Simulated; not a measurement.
Input and command of a calculation (plane waves; scalar-relativistic PAW potentials unless the input names others):

```yaml
crystal:
  lattice:
    - [3.1722208052, 0.0, 0.0]
    - [-1.5861104026, 2.7472238038, 0.0]
    - [0.0, 0.0, 5.1427755777]
  atoms:
    - { symbol: Al, position: [0.0, 0.0, 0.9992953876] }
    - { symbol: Ga, position: [0.6020734926, 0.2860478481, 0.4720115695] }
    - { symbol: "N", position: [0.6666666667, 0.3333333333, 0.1116634295] }
    - { symbol: "N", position: [0.0, 0.0, 0.6281701485] }
basis:
  ecutwfc: 420
kpoints:
  mp_grid: { grid: [12, 12, 6] }
hamiltonian:
  xc: pbe
scf:
  occupations: { method: methfessel_paxton, width: 0.001 }
output:
  forces: true
  eigenvalues: true
  stress: true
```

```bash
dft run input.yaml --threads 1 --pin off --max-ram 2560MiB --backend cpu --events-out ev --progress --plain --runs-dir out
```

Abridged log:
```
Basis set: ecut = 420 eV, 881 PW (Γ), exchange–correlation on 48×48×72 points (8 copies of the dense FFT grid, shifted against one another)
Bands: 17, of which v1, the nominal top of the filled ones, is band 13 counted from 1 (12 counted from 0)
Symmetry: 1 space group operations
k-points: 436 of 864 (time reversal used)
SCF iter   1: F=—  HF=-5091.773429 eV  |F-HF|=—  |Δ(HF+E_count)|=         —  Δρ=2.04e-3  dr2=3.57e-3  ethr=1.77e-3  ⟨swp⟩=6.0  Hψ=38876  notcnv=0
SCF iter   2: F=—  HF=-5091.773143 eV  |F-HF|=—  |Δ(HF+E_count)|=   2.86e-4  S|Δr|=    0.00e0  Δρ=8.41e-4  dr2=4.74e-4  ethr=1.37e-5  ⟨swp⟩=2.4  Hψ=16013  notcnv=0
SCF iter   3: F=—  HF=-5091.773136 eV  |F-HF|=—  |Δ(HF+E_count)|=   6.57e-6  S|Δr|=    0.00e0  Δρ=2.73e-4  dr2=5.72e-5  ethr=1.82e-6  ⟨swp⟩=3.1  Hψ=14689  notcnv=0
SCF iter   4: F=—  HF=-5091.772993 eV  |F-HF|=—  |Δ(HF+E_count)|=   1.43e-4  S|Δr|=    0.00e0  Δρ=1.13e-4  dr2=2.02e-6  ethr=2.20e-7  ⟨swp⟩=2.1  Hψ=13998  notcnv=0
SCF iter   5: F=—  HF=-5091.772995 eV  |F-HF|=—  |Δ(HF+E_count)|=   1.96e-6  S|Δr|=    0.00e0  Δρ=2.52e-5  dr2=1.24e-7  ethr=7.76e-9  ⟨swp⟩=2.0  Hψ=14510  notcnv=0
SCF iter   6: F=-5091.772995 eV  HF=-5091.772995 eV  |F-HF|=1.17e-8  |Δ(HF+E_count)|=   1.23e-7  S|Δr|=    0.00e0  Δρ=6.61e-6  dr2=1.37e-8  ethr=3.85e-10  ⟨swp⟩=5.0  Hψ=34065  notcnv=0
SCF 1 converged in 6 iterations: F = -5091.772995 eV  dr2 = 1.37e-8
SCF converged after 6 iterations
Stability not checked: this state was not tested for a lower state beside it, because cold or Methfessel-Paxton smearing, or corrected tetrahedra, fill the levels in a way that the test cannot read (fill_not_monotonic; see scf.lower_state_search)
Free energy (F): -5091.772995 eV
Harris-Foulkes:  -5091.772995 eV  (|F-HF|=1.17e-8)
Internal energy: -5091.772995 eV  (E = F + TS)
E sigma→0 (E₀):  -5091.772995 eV
Fermi energy:    9.920592 eV
Step filling:    the computed levels leave a gap of 2.0421 eV = 2042.1 smearing widths at the electron count; against every level under it full and every level over it empty, smearing changes F+E_penalty+E_count by +0.00e0 meV and its σ→0 estimate by +0.00e0 meV
--- Forces (eV/Å), atoms counted from 1 ---
  atom   1  Al    -0.08257237    -0.06022093    -1.10352812
  atom   2  Ga     1.76891399     1.23250136     2.44540832
  atom   3  N     -0.05540971    -0.06937949    -1.05721819
  atom   4  N     -1.63093540    -1.10290252    -0.28471927
--- Stress (GPa, compression-positive) ---
        2.512950       3.255333      -4.098345
        3.255332      -2.406335      -2.653588
       -4.098344      -2.653645       6.841587
  P = ⅓ Tr σ = 2.3161 GPa (23.161 kbar)
```

Apart from outputs and empty bands, the input differs from a reference run on usual settings in scf.occupations.method: "gaussian" → "methfessel_paxton"; scf.occupations.width: 0.05 → 0.001. The reference, at the same geometry (not necessarily relaxed), gave pressure 2.32 GPa, largest force 3.260 eV/Å, gap on the mesh 2.04 eV. This run converged in 6 SCF iterations (reference: 6) with an energy at zero smearing within 0.01 meV/atom of the reference's, pressure 2.32 GPa, largest force 3.260 eV/Å, gap on the mesh 2.04 eV.

Time: 15 s on 1 thread of Intel(R) Xeon(R) 6975P-C (Granite Rapids) (shared host), peak memory 0.67 GiB.